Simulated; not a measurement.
# Pt (Fm-3m): notebook

One crystal, Pt, is run at these levels: PBEsol; tasks: band structure.

All numbers are computed with an electronic-structure code; they aren't measurements. Logs are shortened: lines on timing, memory, paths and dates and some standing lists are left out, and cuts for length are marked.

**1. Starting point**

It takes space group Fm-3m (No. 225, cubic). Conventional cell: a = 3.922 Å, b = 3.922 Å, c = 3.922 Å, α = 90.00°, β = 90.00°, γ = 90.00°. Pt (site symmetry m-3m) has 12 Pt at 2.77 Å as nearest neighbours.

**2. Band structure, PBEsol**

input.yaml

```yaml
crystal:
  lattice:
    - [0.0, 1.9609, 1.9609]
    - [1.9609, 0.0, 1.9609]
    - [1.9609, 1.9609, 0.0]
  atoms:
    - { symbol: Pt, position: [0.0, 0.0, 0.0] }
kpoints:
  mp_grid: { grid: [12, 12, 12] }
  band_path:
    path:
      - [0.0, 0.0, 0.0]
      - [0.5, 0.0, 0.5]
      - [0.5, 0.25, 0.75]
      - [0.375, 0.375, 0.75]
      - [0.0, 0.0, 0.0]
      - [0.5, 0.5, 0.5]
      - [0.625, 0.25, 0.625]
      - [0.5, 0.25, 0.75]
    npoints: 12
scf:
  occupations: { method: fermi_dirac, width: 0.05 }
hamiltonian:
  xc: pbesol
  pseudopotentials: { kind: all_electron, lapw: { basis_error: 0.001 } }
output:
  forces: true
  stress: true
  eigenvalues: true
```

Potentials or basis: all-electron LAPW, scalar-relativistic.

Launch:

```console
$ dft run input.yaml --threads 1 --pin off --max-ram 3072MiB --backend cpu --events-out ev --progress --plain --runs-dir out
```

Output:

```text
Warning: RAYON_NUM_THREADS=1 ignored (pool sized by the plan → 1); use --threads N
LAPW: plane waves up to 8.422 Å⁻¹, error target 1.0e-3 eV per atom; small_component_spin mean_spin; Pt in spheres of 1.387 Å, 42 of its electrons in bands, Dirac shells [] (how accurate: hamiltonian.pseudopotentials.lapw.basis_error, Limitations)
Engine: dft, aarch64-unknown-linux-gnu
Pseudopotentials: kind: all_electron
Pseudopotential: Pt, LAPW, valence charge 42, lapw/all_electron/scalar/gaussian/Pt, Koelling and Harmon's equation, gaussian nucleus
Functional definition: PBEsol
  exchange = pbesol_x
  correlation = pbesol_c
Crystal: 1 atoms, lattice volume = 15.080 Å³
Basis set: ecut = 270.2192541719935 eV, 169 PW (Γ), exchange–correlation at level 2
Bands: 26, of which v1, the nominal top of the filled ones, is band 21 counted from 1 (20 counted from 0)
Symmetry: 48 space group operations
Space group: Fm-3m (ITA 225), of the structure as read, at distance tolerance 2.5e-5 Å
k-points: 72 of 1728
Non-local potential: Pt, projectors of the file, none
Initial density: superposition of atomic densities (chi_scale 0.1, normalization cell)
Initial wavefunctions: plane waves of lowest kinetic energy (no species holds an atomic orbital)
Functional: x = pbesol(κ = 0.804, μ = 0.12345679012345678), c = pbesol(β = 0.046)
iter 1 solved again at ethr=1.91e-4 eV; its pass at ethr=1.00e-1 eV (dr2=8.03e-2 eV) is discarded
SCF iter   1: F=—  HF=-500818.548820 eV  |F-HF|=—  |Δ(HF+E_count)|=         —  Δρ=3.22e-2  dr2=8.06e-2  ethr=1.91e-4  ⟨swp⟩=2.9  Hψ=11834  notcnv=0
preconditioner: auto → Kerker (q_TF=auto, 3.236 Å⁻¹)  [metal: Δε(μ)=0.014 eV  Ē_g=15.769 eV  σ=0.050 eV  W_gap=0.07  n_scr=14 (ndim 8)  ℏωp=30.2 eV  f_vac=0.005  D(μ)=1.87/eV (n_scr^D=26)]
iter 2 solved again at ethr=1.63e-5 eV; its pass at ethr=1.91e-4 eV (dr2=6.85e-3 eV) is discarded
SCF iter   2: F=—  HF=-500818.183472 eV  |F-HF|=—  |Δ(HF+E_count)|=   3.65e-1  Δρ=7.74e-3  dr2=6.85e-3  ethr=1.63e-5  ⟨swp⟩=2.0  Hψ=9631  notcnv=0
SCF iter   3: F=—  HF=-500818.161164 eV  |F-HF|=—  |Δ(HF+E_count)|=         —  Δρ=7.78e-3  dr2=7.01e-3  ethr=1.63e-5  ⟨swp⟩=2.0  Hψ=5429  notcnv=0
the basis was enlarged: its passes take 531.2 KiB over the memory plan, 1 of 1 planned eigensolver slots
SCF iter   4: F=—  HF=-500818.158890 eV  |F-HF|=—  |Δ(HF+E_count)|=   2.27e-3  Δρ=4.66e-3  dr2=2.96e-3  ethr=1.63e-5  ⟨swp⟩=2.0  Hψ=5251  notcnv=0
SCF iter   5: F=—  HF=-500818.158586 eV  |F-HF|=—  |Δ(HF+E_count)|=   3.04e-4  Δρ=2.05e-3  dr2=6.86e-4  ethr=7.06e-6  ⟨swp⟩=2.0  Hψ=5278  notcnv=0
SCF iter   6: F=—  HF=-500818.158649 eV  |F-HF|=—  |Δ(HF+E_count)|=   6.23e-5  Δρ=3.25e-4  dr2=1.57e-5  ethr=1.63e-6  ⟨swp⟩=2.0  Hψ=5423  notcnv=0
SCF iter   7: F=—  HF=-500818.158646 eV  |F-HF|=—  |Δ(HF+E_count)|=   2.99e-6  Δρ=7.16e-5  dr2=4.85e-7  ethr=3.73e-8  ⟨swp⟩=2.0  Hψ=5430  notcnv=0
SCF iter   8: F=-500818.158646 eV  HF=-500818.158646 eV  |F-HF|=5.18e-9  |Δ(HF+E_count)|=   2.78e-8  Δρ=1.23e-5  dr2=1.76e-8  ethr=1.15e-9  ⟨swp⟩=2.0  Hψ=5430  notcnv=0
SCF 1 converged in 8 iterations: F = -500818.158646 eV  dr2 = 1.76e-8
NSCF: frozen V_eff on 85 k-points
SCF converged after 8 iterations
Free energy (F): -500818.158646 eV
Harris-Foulkes:  -500818.158646 eV  (|F-HF|=5.18e-9)
Internal energy: -500818.143029 eV  (E = F + TS)
E sigma→0 (E₀):  -500818.150837 eV
Entropy (-TS):   -0.015617 eV (-15.617 meV/atom)
Fermi energy:    28.744849 eV
--- Per-component energies (eV) ---
  E_band       = -3312.903817
  E_kinetic    = 568677.660094
  E_xc         = -9553.588302
  E_electrostatic = -1059942.214820  (all electrons and nuclei)
  E_smearing   = -0.015617  (= −TS)
  E_closure    = 0.000000  (closes the sum)
  E_atoms      = -500811.181748  (free atoms, spherical and without spin; not in F)
  Σ components = -500818.158646   (vs F -500818.158646, Δ=0.00e0)
  Basis errors (estimates in eV, not in F): energy 2.1e-4 per atom: plane waves 1.7e-4 (1.2e-4 summed), levels above the bands 4.7e-183, relativity 7.0e-8, radial functions 4.0e-5, core shells 1.0e-7; eigenvalues (radial functions only) 4.8e-6; not estimated: angular momenta, meshes, grids; target (lapw.basis_error) 1.0e-3; muffin-tin radii Pt 1.387 Å
--- Forces (eV/Å), atoms counted from 1 ---
  atom   1  Pt    -0.00000000    -0.00000000     0.00000000
  max |Σ_I F_I| component: 5.34e-32 eV/Å
--- Stress (GPa, compression-positive) ---
       -0.646703      -0.000000       0.000000
       -0.000000      -0.646703       0.000000
        0.000000       0.000000      -0.646703
  P = ⅓ Tr σ = -0.6467 GPa (-6.467 kbar)
--- Band table (eV; the first three rows and the last of 72) ---
  k-point 0: bands = ["-274.3831", "-274.3831", "-274.3831", "-274.3462", "-274.3462", "-69.8194", "-38.3501", "-38.3197", "-38.3197", "-38.3197", "-38.3018", "-38.3018", "-38.3018", "-23.7683", "-23.7683", "-23.7683", "18.4102", "24.9098", "24.9098", "24.9098", "27.0944", "27.0944", "43.2623", "48.2037", "48.2037", "48.2037"]
  k-point 1: bands = ["-274.3831", "-274.3831", "-274.3831", "-274.3462", "-274.3462", "-69.8171", "-38.3500", "-38.3199", "-38.3199", "-38.3197", "-38.3019", "-38.3017", "-38.3017", "-23.8010", "-23.7730", "-23.7730", "18.6890", "24.7878", "25.0183", "25.0183", "27.0356", "27.0356", "43.6881", "46.8843", "48.6281", "48.6281"]
  k-point 2: bands = ["-274.3831", "-274.3831", "-274.3831", "-274.3462", "-274.3462", "-69.8110", "-38.3496", "-38.3206", "-38.3206", "-38.3196", "-38.3019", "-38.3014", "-38.3014", "-23.8896", "-23.7858", "-23.7858", "19.4621", "24.5429", "25.2398", "25.2398", "26.9872", "26.9872", "44.5339", "44.6832", "49.8086", "49.8086"]
  k-point 71: bands = ["-274.3831", "-274.3831", "-274.3831", "-274.3462", "-274.3462", "-69.7750", "-38.3474", "-38.3230", "-38.3230", "-38.3222", "-38.3006", "-38.3006", "-38.3005", "-24.0847", "-24.0847", "-23.9514", "23.0180", "24.1302", "24.1302", "26.7069", "29.2305", "35.7883", "36.9512", "36.9512", "40.7294", "53.0798"]
```

Run time: 13 s. Hardware: 1 thread of Arm Neoverse V1, shared host; peak memory 0.29 GiB.

Results:

```
Free energy             : -500818.1586 eV
Pressure                : -0.6 GPa
Band gap along the path : none (metal or under the smearing width)
```

Levels at the corners of the path, in eV from the Fermi level:
```csv
point,band 19,band 20,band 21,band 22,band 23,band 24
Γ,-3.84,-3.84,-1.65,-1.65,14.52,19.46
X,0.00,0.48,0.48,1.67,8.82,11.29
W,-4.61,-2.04,0.49,7.04,8.21,8.21
K,-2.92,-1.34,-0.19,5.65,6.66,10.05
Γ,-3.84,-3.84,-1.65,-1.65,14.52,19.46
L,-3.90,-0.59,0.03,0.03,5.79,14.08
U,-2.92,-1.34,-0.19,5.65,6.66,10.05
W,-4.61,-2.04,0.49,7.04,8.21,8.21
```

Caveat: spin-orbit coupling is left out, which moves the levels of the heavy elements.

**3. Band structure, PBEsol**

Changes to input.yaml since step 2:

```diff
@@ -24,3 +24,6 @@
   xc: pbesol
-  pseudopotentials: { kind: all_electron, lapw: { basis_error: 0.001 } }
+  pseudopotentials:
+    kind: all_electron
+    lapw: { basis_error: 0.001 }
+    relativity: none
 output:
```

Potentials or basis: all-electron LAPW, non-relativistic.

Launch:

```console
$ dft run input.yaml --threads 1 --pin off --max-ram 3072MiB --backend cpu --events-out ev --progress --plain --runs-dir out
```

Output:

```text
Warning: RAYON_NUM_THREADS=1 ignored (pool sized by the plan → 1); use --threads N
LAPW: plane waves up to 8.417 Å⁻¹, error target 1.0e-3 eV per atom; Pt in spheres of 1.387 Å, 42 of its electrons in bands, Dirac shells [] (how accurate: hamiltonian.pseudopotentials.lapw.basis_error, Limitations)
[... 2 set-up lines as earlier in the session ...]
Pseudopotential: Pt, LAPW, valence charge 42, lapw/all_electron/none/Pt, Schrödinger's equation, point nucleus
[... 44 lines left out ...]
--- Forces (eV/Å), atoms counted from 1 ---
  atom   1  Pt    -0.00000000     0.00000000    -0.00000000
  max |Σ_I F_I| component: 5.96e-32 eV/Å
--- Stress (GPa, compression-positive) ---
       33.502689      -0.000000       0.000000
       -0.000000      33.502689       0.000000
        0.000000       0.000000      33.502689
  P = ⅓ Tr σ = 33.5027 GPa (335.027 kbar)
--- Band table (eV; the first three rows and the last of 72) ---
  k-point 0: bands = ["-277.2270", "-277.2270", "-277.2270", "-277.1968", "-277.1968", "-48.9163", "-48.8932", "-48.8932", "-48.8932", "-48.8782", "-48.8782", "-48.8782", "-46.8086", "-17.3948", "-17.3948", "-17.3948", "21.5953", "24.9156", "24.9156", "24.9156", "27.0288", "27.0288", "43.4929", "48.6823", "48.6823", "48.6823"]
  k-point 1: bands = ["-277.2270", "-277.2270", "-277.2270", "-277.1968", "-277.1968", "-48.9162", "-48.8933", "-48.8933", "-48.8932", "-48.8782", "-48.8781", "-48.8781", "-46.8006", "-17.4434", "-17.4016", "-17.4016", "21.8518", "24.8114", "25.0233", "25.0233", "26.9729", "26.9729", "43.9077", "47.4785", "49.1073", "49.1073"]
  k-point 2: bands = ["-277.2270", "-277.2270", "-277.2270", "-277.1968", "-277.1968", "-48.9160", "-48.8937", "-48.8937", "-48.8932", "-48.8782", "-48.8780", "-48.8780", "-46.7785", "-17.5752", "-17.4199", "-17.4199", "22.4695", "24.7006", "25.2422", "25.2422", "26.9296", "26.9296", "44.8688", "45.3954", "50.3066", "50.3066"]
  k-point 71: bands = ["-277.2270", "-277.2270", "-277.2270", "-277.1968", "-277.1968", "-48.9149", "-48.8951", "-48.8951", "-48.8946", "-48.8776", "-48.8776", "-48.8775", "-46.6473", "-17.8618", "-17.8618", "-17.6639", "23.2125", "24.3724", "24.3724", "26.8899", "29.0995", "38.2328", "38.2328", "40.0103", "41.3130", "53.2252"]
```

Run time: 13 s. Hardware: 1 thread of Arm Neoverse V1, shared host; peak memory 0.28 GiB.

Results:

```
Free energy             : -471592.3915 eV
Pressure                : 33.5 GPa
Band gap along the path : none (metal or under the smearing width)
```

Levels at the corners of the path, in eV from the Fermi level:
```
point  band 17  band 18  band 19  band 20  band 21  band 22  band 23  band 24  band 25  band 26
    Γ    -7.06    -3.74    -3.74    -3.74    -1.63    -1.63    14.84    20.03    20.03    20.03
    X    -6.69    -6.51    -0.03     0.44     0.44     3.43    12.56    12.82    12.82    22.56
    W    -5.44    -4.28    -4.28    -1.77     0.44     9.58     9.58    11.35    12.66    24.57
    K    -5.99    -5.19    -2.47    -1.28    -0.21     7.89     8.60    12.19    16.01    20.59
    Γ    -7.06    -3.74    -3.74    -3.74    -1.63    -1.63    14.84    20.03    20.03    20.03
    L    -6.37    -3.80    -3.80     0.00     0.00     1.01     8.93    14.44    20.13    20.13
    U    -5.99    -5.19    -2.47    -1.28    -0.21     7.89     8.60    12.19    16.01    20.59
    W    -5.44    -4.28    -4.28    -1.77     0.44     9.58     9.58    11.35    12.66    24.57
```

Caveat: the pressure on the cell as given is tens of GPa; relativity is left out, which matters for the heavier elements; spin-orbit coupling is left out, which moves the levels of the heavy elements.

**4. Band structure, PBEsol**

Changes to input.yaml since step 3:

```diff
@@ -24,6 +24,3 @@
   xc: pbesol
-  pseudopotentials:
-    kind: all_electron
-    lapw: { basis_error: 0.001 }
-    relativity: none
+  pseudopotentials: { kind: all_electron, datasets: crystal }
 output:
@@ -32 +29,3 @@
   eigenvalues: true
+  elf: true
+  volumetric_format: npy
```

Potentials or basis: all-electron PAW datasets made for the crystal.

Launch:

```console
$ dft run input.yaml --threads 1 --pin off --max-ram 3072MiB --backend cpu --events-out ev --progress --plain --runs-dir out
```

It took 8.2 s on 1 thread of Arm Neoverse V1, shared host; peak memory 0.37 GiB.

It converged, with:

```yaml
Free_energy: -500818.1587 eV
Pressure: -0.6 GPa
Band_gap_along_the_path: none (metal or under the smearing width)
```

Levels at the corners of the path, in eV from the Fermi level:
| point | band 3 | band 4 | band 5 | band 6 | band 7 | band 8 |
| --- | --- | --- | --- | --- | --- | --- |
| Γ | -3.83 | -3.83 | -1.65 | -1.65 | 14.52 | 19.46 |
| X | 0.00 | 0.48 | 0.48 | 1.67 | 8.82 | 11.29 |
| W | -4.61 | -2.04 | 0.49 | 7.04 | 8.21 | 8.21 |
| K | -2.92 | -1.34 | -0.19 | 5.65 | 6.66 | 10.05 |
| Γ | -3.83 | -3.83 | -1.65 | -1.65 | 14.52 | 19.46 |
| L | -3.90 | -0.59 | 0.03 | 0.03 | 5.79 | 14.08 |
| U | -2.92 | -1.34 | -0.19 | 5.65 | 6.66 | 10.05 |
| W | -4.61 | -2.04 | 0.49 | 7.04 | 8.21 | 8.21 |

Caveat: the program warned that the printed levels may be off, so bands, gaps and densities of states are rough; spin-orbit coupling is left out, which moves the levels of the heavy elements.

**5. Band structure, PBEsol**

Changes to input.yaml since step 4:

```diff
@@ -24,3 +24,6 @@
   xc: pbesol
-  pseudopotentials: { kind: all_electron, datasets: crystal }
+  pseudopotentials:
+    kind: all_electron
+    lapw: { basis_error: 0.001 }
+    dirac_shells: { Pt: ["4p", "4d"] }
 output:
@@ -29,3 +32 @@
   eigenvalues: true
-  elf: true
-  volumetric_format: npy
```

Potentials or basis: all-electron LAPW, inner shells corrected to Dirac's equation.

Launch:

```console
$ dft run input.yaml --threads 1 --pin off --max-ram 3072MiB --backend cpu --events-out ev --progress --plain --runs-dir out
```

Wall time 14 s (1 thread of Arm Neoverse V1, shared host); peak memory 0.29 GiB.

The run converged. Its results:

| Item | Value |
| --- | --- |
| Free energy | -501716.5452 eV |
| Pressure | -0.5 GPa |
| Band gap along the path | none (metal or under the smearing width) |

Levels at the corners of the path, in eV from the Fermi level:
| point | band 17 | band 18 | band 19 | band 20 | band 21 | band 22 | band 23 | band 24 | band 25 | band 26 |
| --- | --- | --- | --- | --- | --- | --- | --- | --- | --- | --- |
| Γ | -10.33 | -3.84 | -3.84 | -3.84 | -1.65 | -1.65 | 14.51 | 19.46 | 19.46 | 19.46 |
| X | -7.15 | -6.69 | 0.00 | 0.48 | 0.48 | 1.68 | 8.83 | 11.30 | 11.30 | 20.02 |
| W | -5.73 | -4.62 | -4.62 | -2.04 | 0.49 | 7.05 | 8.21 | 8.21 | 11.99 | 24.33 |
| K | -6.33 | -5.54 | -2.92 | -1.34 | -0.19 | 5.66 | 6.67 | 10.06 | 14.59 | 19.89 |
| Γ | -10.33 | -3.84 | -3.84 | -3.84 | -1.65 | -1.65 | 14.51 | 19.46 | 19.46 | 19.46 |
| L | -7.41 | -3.90 | -3.90 | -0.59 | 0.03 | 0.03 | 5.80 | 14.08 | 18.86 | 18.86 |
| U | -6.33 | -5.54 | -2.92 | -1.34 | -0.19 | 5.66 | 6.67 | 10.06 | 14.59 | 19.89 |
| W | -5.73 | -4.62 | -4.62 | -2.04 | 0.49 | 7.05 | 8.21 | 8.21 | 11.99 | 24.33 |

Caveat: spin-orbit coupling is left out, which moves the levels of the heavy elements.

**6. Overview**

| potentials or basis | cutoff (eV) | basis error allowed | pressure (GPa) |
| --- | --- | --- | --- |
| all-electron LAPW, scalar-relativistic | 270 | 0.001 eV/atom | -0.6 |
| all-electron LAPW, non-relativistic | 270 | 0.001 eV/atom | 33.5 |
| all-electron PAW datasets made for the crystal | 280 | - | -0.6 |
| all-electron LAPW, inner shells corrected to Dirac's equation | 270 | 0.001 eV/atom | -0.5 |

Alike in all rows: task band structure; level PBEsol; no spin polarisation; cell as given; k mesh 12 × 12 × 12; smearing fermi-dirac 0.05 eV.

Caveats: spin-orbit coupling is left out, which moves the levels of the heavy elements; the pressure on the cell as given is tens of GPa (some runs); relativity is left out, which matters for the heavier elements (some runs); the program warned that the printed levels may be off, so bands, gaps and densities of states are rough (some runs).

Compare energies only between runs with the same functional and basis.
